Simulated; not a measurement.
Method: DFT PBE, scalar-relativistic, plane waves, PAW. All cells share a 420 eV cutoff and Γ-centred k meshes spaced about 0.3 Å⁻¹ or finer (0.25 for metals, 2π included). No spin polarisation in the final relaxations.

All energies are static (0 K, no zero-point motion). All come from trial cells, and lower structures may exist.

Question: Order these relaxed structures of BaGa2H2 by energy, lowest first, with the energy over the lowest of them.
1.

```
CELL_PARAMETERS angstrom
2.80177 -4.41524 0.00000
2.80177 4.41524 0.00000
0.00000 0.00000 4.00859
ATOMIC_POSITIONS crystal
Ba 0.00000 0.00000 0.50000
Ga 0.67203 0.32797 0.00000
Ga 0.32797 0.67203 0.00000
H 0.69907 0.69907 0.00000
H 0.30093 0.30093 0.00000
```

2.

```
CELL_PARAMETERS angstrom
4.55250 0.00000 0.00000
-2.27625 3.94258 0.00000
0.00000 0.00000 4.94280
ATOMIC_POSITIONS crystal
Ba 0.00000 0.00000 0.50000
Ga 0.66667 0.33333 0.02988
Ga 0.33333 0.66667 0.97012
H 0.66667 0.33333 0.37402
H 0.33333 0.66667 0.62598
```

3.

```
CELL_PARAMETERS angstrom
-2.13419 2.13419 5.78173
2.13419 -2.13419 5.78173
2.13419 2.13419 -5.78173
ATOMIC_POSITIONS crystal
Ba 0.55715 0.55715 0.00000
Ga 0.78910 0.28910 0.50000
Ga 0.28910 0.78910 0.50000
H 0.93731 0.43731 0.50000
H 0.43731 0.93731 0.50000
```

Answer: 2 (0 meV/atom), 3 (277 meV/atom), 1 (310 meV/atom). Forms: 2 P-3m1; 3 I4mm; 1 Cmmm. Counting H atoms around Ba and Ga (those within 1.25 times the shortest such distance or 1.15 times the sum of covalent radii): cell 2 has Ba 6, Ga 1; cell 3 has Ba 4, Ga 1; cell 1 has Ba 4, Ga 2.

With hydrogen, zero-point motion can shift such differences by 10 meV/atom or more. With atoms moved at random, P-3m1 came back. Without a clear test, and held by symmetry: I4mm and Cmmm. The P-3m1 cell has the structure into which a cell as deposited in COD relaxes. Some structure types and database cells were kept out of the candidates from the start, so a known form may be missing.

Timing: 8 of the runs behind this (PBE cell relaxation; inputs of 5 atoms) needed 43 s to 2.5 min of wall time each (median 62 s), on one thread of Arm Neoverse V2. Launch command: `dft run input.yaml --threads 1 --pin off --max-ram 2560MiB --backend cpu --events-out ev --progress --plain --runs-dir out`. The hosts were shared, and the program was a development build.
